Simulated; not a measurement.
Property card for GaSb

The calculation used DFT r2SCAN, scalar-relativistic, plane waves, PAW.

Cutoff 500 eV; k points 10×10×10 on the computed 2-atom cell (Γ-centred); Gaussian smearing, width 0.02 eV; no spin polarisation.

The structure is relaxed at this level of theory with its symmetry kept.

Symmetry: F-43m, No. 216, cubic system. Conventional cell: a = 6.132 Å, b = 6.132 Å, c = 6.132 Å, α = 90.00°, β = 90.00°, γ = 90.00°. Around Ga (site symmetry -43m) lie 4 Sb at 2.66 Å. Sb (site symmetry -43m) is surrounded by 4 Ga at 2.66 Å.

```
Volume per atom                                                                                                                             : 28.83 Å³
Formation energy from the elements' standard states (uncorrected)                                                                           : -0.236 eV/atom
Generalised Kohn–Sham band gap                                                                                                              : 0.41 eV, direct at Γ
Löwdin character of the top 1 eV of the valence band                                                                                        : Sb 5p 69 %, Ga 4p 28 %
Löwdin character of the lowest 1 eV of the conduction band                                                                                  : Sb 5p 30 %, Ga 4s 30 %, Ga 4p 20 %, Sb 5s 15 %, unprojected 6 %
Electron masses at the edge by Cartesian direction of the standard setting (m_e; degenerate bands sorted by energy; no spin-orbit coupling) : x: 0.025; y: 0.025; z: 0.025
Hole masses at the edge by Cartesian direction of the standard setting (m_e; degenerate bands sorted by energy; no spin-orbit coupling)     : x: 0.26, 0.26, 0.025; y: 0.26, 0.26, 0.025; z: 0.26, 0.26, 0.025
Bulk modulus                                                                                                                                : 53 GPa
Its pressure derivative                                                                                                                     : 4.8
Bader charges (e)                                                                                                                           : Ga (1 in the cell) 0.37, Sb (1 in the cell) -0.37
```

Spin-orbit coupling is left out, which matters for the bands of heavy elements.

Cost: 12 of the runs behind this (inputs of 2 to 4 atoms) needed 11 to 66 s of wall time each (median 14 s), on one thread of Arm Neoverse V1 (where recorded). For example: r2SCAN single point (8 runs), 11 to 66 s each; r2SCAN cell relaxation, 60 s. Launch command of the longest: `dft run input.yaml --threads 1 --pin off --max-ram 2560MiB --backend cpu --events-out ev --progress --plain --runs-dir out`. This isn't a like-for-like benchmark. Some hosts were shared, and the program was a development build.
